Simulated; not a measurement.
## LaOF

The computed numbers are results of PBE with spin–orbit coupling (two-component spinors) in a plane-wave PAW code at 420 eV, 8×8×8 k-mesh, Gaussian smearing of 0.05 eV. The datasets are the program's generated set soft_2.

```xyz
6
Lattice="2.0327 1.1736 6.7916 -2.0327 1.1736 6.7916 0.0000 -2.3472 6.7916" Properties=species:S:1:pos:R:3 pbc="T T T"
La    0.0000    0.0000    4.9157
La    0.0000    0.0000   15.4591
O     0.0000    0.0000    2.5125
O     0.0000    0.0000   17.8623
F     0.0000    0.0000    7.5637
F     0.0000    0.0000   12.8111
```

The chain of runs began from a cell as deposited in COD, expanded in volume.

The run above is the reference. The same cell was run again with other input settings; several of them aren't fit for production, so the rows show the settings' effect and aren't properties of the material.

```tsv
keys changed	outcome	ΔE (meV/atom)	P (GPa)	gap on the mesh (eV)	cell moment (μB)	largest force component (eV/Å)	SCF iterations	rough core-seconds	new warnings
none (reference)	converged	0.0	0.0	4.31	0.00 (no moment typed)	0.003	–	–	–
scf.occupations.method: "gaussian" → "cold"; kpoints.mp_grid.grid: [8, 8, 8] → [10, 10, 10]; basis.ecutwfc: 420 → "200 eV"	converged	6089.7	1.2	4.39	0.00 (no moment typed)	1.227	11	120	cutoff below recommended
hamiltonian.xc: "pbe" → "r2scan"	converged	–	-1.6	4.74	0.00 (no moment typed)	0.093	10	170	cutoff below recommended
scf.occupations.width: 0.05 → null; scf.occupations.method: "gaussian" → "tetrahedron"	converged	0.0	0.0	4.31	0.00 (no moment typed)	0.003	12	150	band table not solved further; tetrahedron derivatives may miss energy slope
accuracy: "medium"	converged	0.0	0.0	4.31	0.00 (no moment typed)	0.003	12	140	–
```

These changes also left energy (to 0.1 meV/atom), pressure, gap, moment and forces as in the reference: scf.n_extra_bands: 4; kpoints.mp_grid.shift: [0.5, 0.5, 0.5] | basis.ecutrho_ratio: 4 → 9 | scf.mixing.algorithm: "broyden"; scf.mixing.beta: 0.5; scf.mixing.ndim: 4; scf.lower_state_search: "standard"; scf.initial_density.chi_scale: 0.1.

ΔE is the energy with the smearing extrapolated to zero. It is left out where the change alters the Hamiltonian or the spin treatment. The varied runs start from atomic densities (corrected by the program's trained start where that serves), with the default search for lower states unless a row changes it.

Problem. What happens with these changes: hamiltonian.dispersion: "d4"; scf.initial_density.chi_scale: 0.1?

Solution. outcome converged, P (GPa) -2.2, gap on the mesh (eV) 4.31, cell moment (μB) 0.00 (no moment typed), largest force component (eV/Å) 0.033, SCF iterations 12, rough core-seconds 130.

The pair part of a dispersion correction pulls inward (a three-body part mostly pushes out), and in metals and ionic crystals with large ions it often overbinds.

1 further run (cut off, refused for memory, with changed atoms or starts, or in doubt) is left out.

For this crystal the k-mesh misses a band edge: under PBE+SOC at the relaxed cell a band path gives a gap of 4.24 eV where the mesh alone gives 4.31 eV, so gaps on the mesh are upper bounds.

Of the reference: Kohn–Sham gaps of semilocal functionals lie under measured ones, often by a third or more.

Hardware for the timed run behind this: 4 threads of Intel Xeon Platinum 8259CL (Skylake/Cascade Lake). The host was shared with other jobs. The program was a development build.
